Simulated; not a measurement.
# MgSe: the effect of functional

The system is MgSe.

```xyz
4
Lattice="4.1353 0.0000 0.0000 -2.0676 3.5813 0.0000 0.0000 0.0000 6.6776" Properties=species:S:1:pos:R:3 pbc="T T T"
Se    0.0000    2.3875    2.5154
Se    2.0676    1.1938    5.8541
Mg    0.0000    2.3875    6.6663
Mg    2.0676    1.1938    3.3275
```

The cell comes from a database or a generator and needn't be the stable form of this composition.

The cell isn't the ideal one: volume scaled by 0.94.

Alike in all runs:

- Program: an electronic-structure code
- Task: single point
- Potentials or basis: built-in PAW
- k mesh: 7 × 7 × 4
- Occupations: fermi-dirac, width 0.05 eV
- Spin: no spin polarisation

| functional | cutoff | gap on the mesh (eV) | pressure (GPa) | largest force (eV/Å) |
| --- | --- | --- | --- | --- |
| LDA | 420 eV (not typed: the program's choice for these potentials) | ? | ? | ? |
| PBEsol | 420 eV (not typed: the program's choice for these potentials) | 2.78 | 3.0 | 0.02 |
| r2SCAN | 500 eV (not typed: the program's choice for these potentials) | 3.65 | 3.5 | 0.01 |

Q: What does the run with functional LDA give?

A: gap on the mesh 2.67 eV; pressure 1.2 GPa; largest force 0.01 eV/Å.

Caveats: odd divisions of the mesh miss points on the zone boundary, where band edges often lie, so the gap on the mesh can be too wide; the PAW data sets come from PBE, with cores solved anew for the run's functional, which leaves a small shift of forces and pressure.

Wall time of the runs with 4 atoms in the input: PBEsol single point, 3.3 s; LDA single point, 5.1 s; r2SCAN single point, 11 s. They ran on one thread of Intel Xeon at 2.3 GHz. Launch command: `dft run input.yaml --threads 1 --pin off --max-ram 3584MiB --backend cpu --events-out ev --progress --plain --runs-dir out`. This isn't a like-for-like benchmark. The hosts were shared, and the program was a development build.
